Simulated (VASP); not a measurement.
# SiO2 (Quartz) (P3_121) in VASP: notebook, part 2 of 2

VASP 6.6.1.

## 3. Relaxation of cell and atoms, PBE

This run uses another cell than the first one, of 12.58 Å³/atom, 0.980 times its volume.

The input, INCAR:

```
SYSTEM = SiO2
  PREC = Accurate
  ENCUT = 600
  EDIFF = 1E-6
  ISMEAR = 0
  SIGMA = 0.03
  LREAL = .FALSE.
  LASPH = .TRUE.
  NELM = 80
  ALGO = Normal
  ISIF = 3
  LWAVE = .FALSE.
  LCHARG = .FALSE.
  GGA = PE
  IBRION = 2
  NSW = 90
  EDIFFG = -0.01
  KPAR = 4
```

The input, KPOINTS:

```
Automatic mesh
0
G
  6 6 5
  0 0 0
```

The input, POSCAR:

```
SiO2
1.0
    4.9158000000      0.0000000000      0.0000000000
   -2.4579000000      4.2572076799      0.0000000000
    0.0000000000      0.0000000000      5.4091000000
Si O
3 6
Direct
    0.5303000000      0.0000000000      0.3333333333
    0.0000000000      0.5303000000      0.6666666667
    0.4697000000      0.4697000000      0.0000000000
    0.1462000000      0.4142000000      0.8810000000
    0.5858000000      0.7320000000      0.2143333333
    0.2680000000      0.8538000000      0.5476666667
    0.4142000000      0.1462000000      0.1190000000
    0.7320000000      0.5858000000      0.7856666667
    0.8538000000      0.2680000000      0.4523333333
```

Potentials or basis: VASP PAW PBE potentials, release 64 (Si, O).

The run is started by

```bash
$ cat potpaw_PBE.64/Si/POTCAR potpaw_PBE.64/O/POTCAR > POTCAR
$ mpirun -np 4 vasp_std > vasp.out
```

OUTCAR:

```text
SYSTEM = SiO2
   PREC = Accurate
   ENCUT = 600
   EDIFF = 1E-6
   ISMEAR = 0
   LREAL = .FALSE.
   LASPH = .TRUE.
   NELM = 80
   ISIF = 3
   GGA = PE
   IBRION = 2
   NSW = 90
   EDIFFG = -0.01

 ion  position               nearest neighbor table
   1  0.530  0.000  0.333-   5 1.61   9 1.61   7 1.61   6 1.61   3 3.06   3 3.06   2 3.06   2 3.06

   2  0.000  0.530  0.667-   6 1.61   8 1.61   4 1.61   9 1.61   3 3.06   3 3.06   1 3.06   1 3.06

   3  0.470  0.470  0.000-   7 1.61   4 1.61   5 1.61   8 1.61   1 3.06   1 3.06   2 3.06   2 3.06

   4  0.146  0.414  0.881-   3 1.61   2 1.61
   5  0.586  0.732  0.214-   1 1.61   3 1.61
   6  0.268  0.854  0.548-   2 1.61   1 1.61
   7  0.414  0.146  0.119-   3 1.61   1 1.61
   8  0.732  0.586  0.786-   2 1.61   3 1.61
   9  0.854  0.268  0.452-   1 1.61   2 1.61

  LATTYP: Found a hexagonal cell.
 ALAT       =     4.9158000000
 C/A-ratio  =     1.1003498922

  Lattice vectors:

 A1 = (   4.9158000000,   0.0000000000,   0.0000000000)
 A2 = (  -2.4579000000,   4.2572076799,   0.0000000000)
 A3 = (   0.0000000000,   0.0000000000,   5.4091000000)

Analysis of symmetry for initial positions (statically):
=====================================================================
 Subroutine PRICEL returns:
 Original cell was already a primitive cell.

 Routine SETGRP: Setting up the symmetry group for a
 hexagonal supercell.

 Subroutine GETGRP returns: Found  6 space group operations
 (whereof  2 operations were pure point group operations)
 out of a pool of 24 trial point group operations.

The static configuration has the point symmetry C_2 .
 The point group associated with its full space group is D_3 .

Analysis of symmetry for dynamics (positions and initial velocities):
=====================================================================
 Subroutine PRICEL returns:
 Original cell was already a primitive cell.

 Routine SETGRP: Setting up the symmetry group for a
[... 158 lines left out ...]
 NGX is ok and might be reduce to    40
   NGX = 19   NGY = 19   NGZ = 21

--------------------------------------- Ionic step        1  -------------------------------------------

 number of electron      48.0000008 magnetization

 Free energy of the ion-electron system (eV)
  ---------------------------------------------------
  ext. energy  EPLUGINS =         0.00000000
  ---------------------------------------------------
  free energy    TOTEN  =       -71.05295703 eV

  energy without entropy =      -71.05295703  energy(sigma->0) =      -71.05295703

------------------------ aborting loop because EDIFF is reached ----------------------------------------

  FORCE on cell =-STRESS in cart. coord.  units (eV):
  Direction    XX          YY          ZZ          XY          YZ          ZX
  --------------------------------------------------------------------------------------
  -------------------------------------------------------------------------------------
  Total        4.9372076      4.9372076      5.0075644      0.0000000      0.0000000      0.0000000
  in kB       69.8791995     69.8791995     70.8749995      0.0000000      0.0000000      0.0000000
  external PRESSURE =      70.2111328 kB  Pullay stress =       0.0000000 kB
[... 110 lines left out ...]
  FREE ENERGIE OF THE ION-ELECTRON SYSTEM (eV)
  ---------------------------------------------------
  free  energy   TOTEN  =       -71.1395612696 eV

  energy  without entropy=      -71.1395612696  energy(sigma->0) =      -71.13956127

 E-fermi :   0.9857     XC(G=0):  -9.0718

 val. band max:        0.8537318106   @ k =   0.3333   0.3333   0.0000
 cond. band min:       6.5871051269   @ k =   0.0000   0.0000   0.0000
 fundamental gap:      5.7333733163
 Fermi energy:         0.9857443642

 k-point     1 :       0.0000    0.0000    0.0000
  band No.  band energies     occupation
      1     -18.4037      2.00000
      2     -16.9417      2.00000
      3     -16.9417      2.00000
      4     -16.3227      2.00000
      5     -16.3002      2.00000
      6     -16.3002      2.00000
[... 757 lines left out ...]
     28      10.4308      0.00000
     29      10.8288      0.00000

 [... further k-points ...]

[... ionic steps 4 to 22 ...]

--------------------------------------- Ionic step       23  -------------------------------------------

 number of electron      47.9999986 magnetization

------------------------ aborting loop because EDIFF is reached ----------------------------------------
[... 81 lines left out ...]
--------------------------------------- Ionic step       25  -------------------------------------------

 number of electron      47.9999986 magnetization

 Free energy of the ion-electron system (eV)
  ---------------------------------------------------
  ext. energy  EPLUGINS =         0.00000000
  ---------------------------------------------------
  free energy    TOTEN  =       -71.15089901 eV

  energy without entropy =      -71.15089901  energy(sigma->0) =      -71.15089901

 E-fermi :   0.8167     XC(G=0):  -8.9217

 val. band max:        0.6628852216   @ k =   0.3333   0.3333   0.0000
 cond. band min:       6.3535974585   @ k =   0.0000   0.0000   0.0000
 fundamental gap:      5.6907122369
 Fermi energy:         0.8167260744

 k-point     1 :       0.0000    0.0000    0.0000
  band No.  band energies     occupation
      1     -18.5836      2.00000
      2     -17.1403      2.00000
      3     -17.1403      2.00000
      4     -16.5435      2.00000
      5     -16.5050      2.00000
      6     -16.5050      2.00000
[... 795 lines left out ...]
  FREE ENERGIE OF THE ION-ELECTRON SYSTEM (eV)
  ---------------------------------------------------
  free  energy   TOTEN  =       -71.1508990104 eV

  energy  without entropy=      -71.1508990104  energy(sigma->0) =      -71.15089901

 reached required accuracy - stopping structural energy minimisation
```

OSZICAR:

```text
N       E                     dE             d eps       ncg     rms          rms(c)
DAV:   1     0.334151930933E+03    0.33415E+03   -0.27801E+04  1566   0.172E+03
DAV:   2    -0.588501705708E+02   -0.39300E+03   -0.38268E+03  2098   0.356E+02
DAV:   3    -0.803234001079E+02   -0.21473E+02   -0.21412E+02  1831   0.935E+01
DAV:   4    -0.806078253834E+02   -0.28443E+00   -0.28383E+00  1852   0.116E+01
[... 183 lines left out ...]
DAV:   5    -0.711508983045E+02    0.54144E-06   -0.58409E-07  1003   0.518E-03
  24 F= -.71150898E+02 E0= -.71150898E+02  d E =-.465467E-04
       N       E                     dE             d eps       ncg     rms          rms(c)
DAV:   1    -0.711509009737E+02   -0.21277E-05   -0.20124E-04  1601   0.102E-01    0.119E-02
DAV:   2    -0.711508991051E+02    0.18685E-05   -0.90599E-06  1751   0.196E-02    0.313E-03
DAV:   3    -0.711508990104E+02    0.94769E-07   -0.60094E-07   883   0.477E-03
  25 F= -.71150899E+02 E0= -.71150899E+02  d E =-.472526E-04
```

CONTCAR:

```text
SiO2
   1.00000000000000
     5.0145681462621692    0.0000000000000000   -0.0000000000000000
    -2.5072840731310846    4.3427434036462982   -0.0000000000000000
    -0.0000000000000000    0.0000000000000000    5.5003287843558795
  Si              O
     3     6
Direct
     0.5249059638254900    0.0000000000000000    0.3333333332999970
     0.9999999999999999    0.5249059638254898    0.6666666667000030
     0.4750940361745098    0.4750940361745100    0.0000000000000000
     0.1565124002966301    0.4145527881702784    0.8736575687910370
     0.5854472118297225    0.7419596121263525    0.2069909020910337
     0.2580403878736472    0.8434875997033688    0.5403242354910399
     0.4145527881702781    0.1565124002966308    0.1263424312089634
     0.7419596121263519    0.5854472118297216    0.7930090979089660
     0.8434875997033703    0.2580403878736475    0.4596757645089602

  0.00000000E+00  0.00000000E+00  0.00000000E+00
  0.00000000E+00  0.00000000E+00  0.00000000E+00
  0.00000000E+00  0.00000000E+00  0.00000000E+00
  0.00000000E+00  0.00000000E+00  0.00000000E+00
  0.00000000E+00  0.00000000E+00  0.00000000E+00
  0.00000000E+00  0.00000000E+00  0.00000000E+00
  0.00000000E+00  0.00000000E+00  0.00000000E+00
  0.00000000E+00  0.00000000E+00  0.00000000E+00
  0.00000000E+00  0.00000000E+00  0.00000000E+00
```

Run time: 3.4 min. Hardware: 4 MPI ranks of AMD EPYC 9R45 (Zen 5), shared host; peak memory 0.29 GiB.

What came out:

```
Free energy                            : -71.1509 eV
Relaxed volume                         : 13.31 Å³/atom
Relaxed cell                           : a = 5.015 Å, b = 5.015 Å, c = 5.500 Å, α = 90.00°, β = 90.00°, γ = 120.00°
Space group after relaxing (to 0.05 Å) : P3_121 (No. 152)
Energy gained by relaxing              : 10.9 meV/atom
Ionic steps                            : 25
Pressure after relaxing                : 0.0 GPa
Largest force after relaxing           : 0.009 eV/Å
Band gap on the k mesh                 : 5.69 eV, indirect (least direct gap 6.02 eV)
```

Forces on the atoms (eV/Å):
```
Si  -0.009  0.000  0.000
Si   0.005 -0.008  0.000
Si   0.005  0.008  0.000
O    0.006  0.001 -0.002
O   -0.004  0.005 -0.002
O   -0.002 -0.006 -0.002
O   -0.002  0.006  0.002
O    0.006 -0.001  0.002
O   -0.004 -0.005  0.002
```

The path:
```
step  energy change (eV)  largest force (eV/Å)  pressure (GPa)  volume (Å³)
   1              0.0000                0.3794            7.02       113.20
   2              0.0866                0.6015           -8.39       122.47
   3             -0.0866                0.0555            0.01       116.92
   4             -0.0866                0.0480            0.13       116.84
   5             -0.0873                0.0426            0.12       116.96
   6             -0.0889                0.0380            0.08       117.32
   7             -0.0904                0.0863           -0.07       118.05
   8             -0.0910                0.0595           -0.01       118.12
   9             -0.0915                0.0915            0.01       118.22
  10             -0.0916                0.1723            0.05       118.41
  11             -0.0917                0.1324            0.03       118.32
  12             -0.0919                0.1289            0.03       118.35
  13             -0.0927                0.1181            0.03       118.45
  14             -0.0940                0.0976            0.02       118.65
  15             -0.0959                0.0616            0.00       119.05
  16             -0.0968                0.0598           -0.14       119.86
  17             -0.0969                0.0609           -0.06       119.62
  18             -0.0972                0.0373            0.00       119.61
  19             -0.0974                0.0657            0.13       119.60
  20             -0.0976                0.0500            0.13       119.61
  21             -0.0979                0.0079            0.12       119.67
  22             -0.0979                0.0115            0.12       119.68
  23             -0.0979                0.0085            0.07       119.72
  24             -0.0979                0.0103           -0.04       119.79
  25             -0.0979                0.0091           -0.02       119.78
```

Final structure:
```cif
data_structure
_symmetry_space_group_name_H-M 'P 1'
_symmetry_Int_Tables_number 1
_cell_length_a 5.0146
_cell_length_b 5.0146
_cell_length_c 5.5003
_cell_angle_alpha 90.000
_cell_angle_beta 90.000
_cell_angle_gamma 120.000
_cell_volume 119.78
loop_
_atom_site_label
_atom_site_type_symbol
_atom_site_fract_x
_atom_site_fract_y
_atom_site_fract_z
_atom_site_occupancy
Si1 Si 0.52491 0.00000 0.33333 1
Si2 Si 0.00000 0.52491 0.66667 1
Si3 Si 0.47509 0.47509 0.00000 1
O1 O 0.15651 0.41455 0.87366 1
O2 O 0.58545 0.74196 0.20699 1
O3 O 0.25804 0.84349 0.54032 1
O4 O 0.41455 0.15651 0.12634 1
O5 O 0.74196 0.58545 0.79301 1
O6 O 0.84349 0.25804 0.45968 1
```

Caveat: an odd mesh through Γ misses points on the zone boundary, where band edges often lie. Zero-point motion and thermal expansion aren't in these numbers.

## 4. Relaxation of cell and atoms, PBE

This run uses another cell than the first one, of 13.31 Å³/atom, 1.037 times its volume.

Edit INCAR of step 3 so:

```diff
@@ -3,3 +3,3 @@
   ENCUT = 600
-  EDIFF = 1E-6
+  EDIFF = 1E-7
   ISMEAR = 0
@@ -16,3 +16,3 @@
   NSW = 90
-  EDIFFG = -0.01
+  EDIFFG = -0.005
   KPAR = 4
```

KPOINTS is that of step 3.

The input, POSCAR:

```
SiO2                                    
1.0
    5.0145681463      0.0000000000     -0.0000000000
   -2.5072840731      4.3427434036     -0.0000000000
   -0.0000000000      0.0000000000      5.5003287844
  Si              O             
     3     6
Direct
     0.5249059638254900    0.0000000000000000    0.3333333332999970
     0.9999999999999999    0.5249059638254898    0.6666666667000030
     0.4750940361745098    0.4750940361745100    0.0000000000000000
     0.1565124002966301    0.4145527881702784    0.8736575687910370
     0.5854472118297225    0.7419596121263525    0.2069909020910337
     0.2580403878736472    0.8434875997033688    0.5403242354910399
     0.4145527881702781    0.1565124002966308    0.1263424312089634
     0.7419596121263519    0.5854472118297216    0.7930090979089660
     0.8434875997033703    0.2580403878736475    0.4596757645089602
```

The run is started by

```bash
$ cat potpaw_PBE.64/Si/POTCAR potpaw_PBE.64/O/POTCAR > POTCAR
$ mpirun -np 4 vasp_std > vasp.out
```

Wall time 48 s (4 MPI ranks of AMD EPYC 9R45 (Zen 5), shared host); peak memory 0.28 GiB.

Results (log left out):

* Free energy: -71.1672 eV
* Relaxed volume: 13.30 Å³/atom
* Relaxed cell: a = 5.013 Å, b = 5.013 Å, c = 5.501 Å, α = 90.00°, β = 90.00°, γ = 120.00°
* Space group after relaxing (to 0.05 Å): P3_121 (No. 152)
* Energy gained by relaxing: 0.0 meV/atom
* Ionic steps: 4
* Pressure after relaxing: 0.0 GPa
* Largest force after relaxing: 0.004 eV/Å
* Band gap on the k mesh: 5.70 eV, indirect (least direct gap 6.02 eV)

Forces in eV/Å, atoms in the order of the input:
```
Si  -0.002  0.000  0.000
Si   0.001 -0.002  0.000
Si   0.001  0.002  0.000
O    0.003 -0.002 -0.001
O    0.000  0.004 -0.001
O   -0.004 -0.002 -0.001
O   -0.004  0.002  0.001
O    0.003  0.002  0.001
O    0.000 -0.004  0.001
```

Final structure:
```
Si O
1.0
     5.01260    0.00000    0.00000
    -2.50630    4.34104    0.00000
     0.00000    0.00000    5.50109
Si O
3 6
Direct
  0.52476 0.00000 0.33333
  0.00000 0.52476 0.66667
  0.47524 0.47524 0.00000
  0.15657 0.41453 0.87364
  0.58547 0.74204 0.20697
  0.25796 0.84343 0.54031
  0.41453 0.15657 0.12636
  0.74204 0.58547 0.79303
  0.84343 0.25796 0.45969
```

Levels at points of the mesh, in eV from the valence-band top:
```csv
k point,band 22,band 23,band 24,band 25,band 26,band 27
"(0.00, 0.00, 0.00)",-0.53,-0.33,-0.33,5.70,9.09,9.09
"(0.50, 0.00, 0.00)",-0.79,-0.26,-0.02,7.86,8.64,9.44
```

Caveat: an odd mesh through Γ misses points on the zone boundary, where band edges often lie.
